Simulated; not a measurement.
The system is BW.

```
CELL_PARAMETERS angstrom
1.58091 -4.24112 0.00000
1.58091 4.24112 0.00000
0.00000 0.00000 3.09513
ATOMIC_POSITIONS crystal
W 0.14461 0.85539 0.25000
W 0.85539 0.14461 0.75000
B 0.43898 0.56102 0.25000
B 0.56102 0.43898 0.75000
```

The cell comes from a database or a generator and needn't be the stable form of this composition.

```yaml
Program: an electronic-structure code
Task: relaxation of cell and atoms
Functional: PBEsol
Dispersion: D4
Potentials_or_basis: built-in PAW
Cutoff: "420 eV (not typed: the program's choice for these potentials)"
k_mesh: 9 × 9 × 9
Occupations: fermi-dirac, width 0.05 eV
Spin: no spin polarisation
```

At the start: volume 10.38 Å³/atom.

Task: Where does the relaxation end?

Result: It ends after 5 steps and the volume is 10.13 Å³/atom (-2.4 %); space group Cmcm (No. 63, to 0.05 Å).

Step by step:
```csv
step,energy change (eV),largest force (eV/Å),volume (Å³)
1,0.0000,0.0477,41.50
2,-0.0274,0.0169,40.57
3,-0.0276,0.0132,40.52
4,-0.0277,0.0049,40.52
5,-0.0268,0.0046,40.52
```

Final structure:
```
W B
1.0
     1.56787   -4.20693    0.00000
     1.56787    4.20693    0.00000
     0.00000    0.00000    3.07169
W B
2 2
Cartesian
  1.5679 2.9888 0.7679
  1.5679 -2.9888 2.3038
  1.5679 0.5183 0.7679
  1.5679 -0.5183 2.3038
```

Caveat: the plane-wave basis is chosen anew once the cell has moved, so the energies of steps on either side of that aren't comparable; pairwise dispersion overbinds metals, which lowers pressure and volume; the PAW data sets come from PBE, with cores solved anew for the run's functional, which leaves a small shift of forces and pressure.

The PBEsol+D4 cell relaxation behind this (4 atoms in its input) needed 24 s on 2 threads of Arm Neoverse V1, with a peak memory of 0.4 GiB. Command: `dft run input.yaml --threads 2 --pin off --max-ram 5632MiB --backend cpu --events-out ev --progress --plain --runs-dir out`. The host was shared with other jobs. The program was a development build.
